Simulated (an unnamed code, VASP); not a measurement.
**TaS2: VASP and the unnamed code over several settings**

```
Ta S
1.0
     3.33852    0.00000    0.00000
    -1.66926    2.89124    0.00000
     0.00000    0.00000   12.55107
Ta S
2 4
Cartesian
  0.0000 0.0000 9.4133
  0.0000 0.0000 3.1378
  0.0000 1.9275 4.6874
  1.6693 0.9637 10.9630
  1.6693 0.9637 7.8637
  0.0000 1.9275 1.5881
```

The cell is a database's computed one.

Single points on this cell with VASP 6.6.1 and the unnamed code. Each row is one pair of runs. Alike in all rows: spin: off; k mesh: 9 × 9 × 3; VASP's potentials, cutoff: VASP PAW PBE potentials, release 64 (Ta_pv, S), 520 eV.

| level | smearing | unnamed code's potentials, cutoff | gap on the k mesh at the Fermi level (eV), VASP | gap on the k mesh at the Fermi level (eV), the unnamed code | pressure (GPa), VASP | pressure (GPa), the unnamed code | largest component of the traceless stress (GPa), VASP | largest component of the traceless stress (GPa), the unnamed code |
| --- | --- | --- | --- | --- | --- | --- | --- | --- |
| PBE | gaussian, width 0.014 eV | unnamed-code PAW, 420 eV | none | none | 1.4 | 1.4 | 1.33 | 1.31 |
| PBE | fermi-dirac, width 0.05 eV | unnamed-code PAW, 420 eV | none | none | 1.4 | 1.4 | 1.24 | 1.22 |
| PBE | fermi-dirac, width 0.05 eV | unnamed-code NC with PseudoDojo standard (PBE files), 1000 eV | none | none | 1.4 | 1.5 | 1.24 | 1.21 |
| PBE | fermi-dirac, width 0.05 eV | PseudoDojo standard (PBE files), 789 eV | none | none | 1.4 | 1.4 | 1.24 | 1.23 |
| PBE | gaussian, width 0.011 eV | unnamed-code PAW, 420 eV | none | none | 1.4 | 1.4 | 1.34 | 1.31 |

Pressure (GPa): the two programs differ by at most 0.04; largest component of the traceless stress (GPa): the two programs differ by at most 0.029.

A gap of «none» marks a metal or a gap that the smearing closes.

Caveats: this functional lacks dispersion, which binds the layers, so the pressure and a relaxed spacing across them are unreliable (some rows).

Wall times: PBE single point in the unnamed code (5 runs), 3.3 to 21 s each on 2 threads. They ran on various AMD EPYC, Arm Neoverse and Intel Xeon processors. The hosts were shared, so the times are rough. The unnamed code was a development build.
